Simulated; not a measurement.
Ta:

```
Ta
1.0
     2.90037    0.00000    0.00000
    -1.45019    2.51180    0.00000
     0.00000    0.00000    5.16627
Ta
2
Direct
  0.33333 0.66667 0.25000
  0.66667 0.33333 0.75000
```

This isn't the form of Ta at room conditions, which is bcc.

Base run:

```yaml
Program: an electronic-structure code
Functional: LDA
Potentials_or_basis: all-electron LAPW, scalar-relativistic
Cutoff: 252 eV (chosen from the basis error)
Basis_error_allowed: 0.001 eV/atom
k_mesh: 11 × 11 × 5
Occupations: fermi-dirac, width 0.05 eV
Spin: no spin polarisation
```

Its results: pressure -12.0 GPa.

Task: The run is repeated on the same cell with these changes: functional from LDA to r2SCAN. What comes out?

Result: Pressure -3.6 GPa.

Cost: of two timed runs behind this (inputs of 2 atoms), the shorter took 25 s of wall time and the longer 28 s, on one thread of Arm Neoverse V1. The hosts were shared with other jobs. The program was a development build.
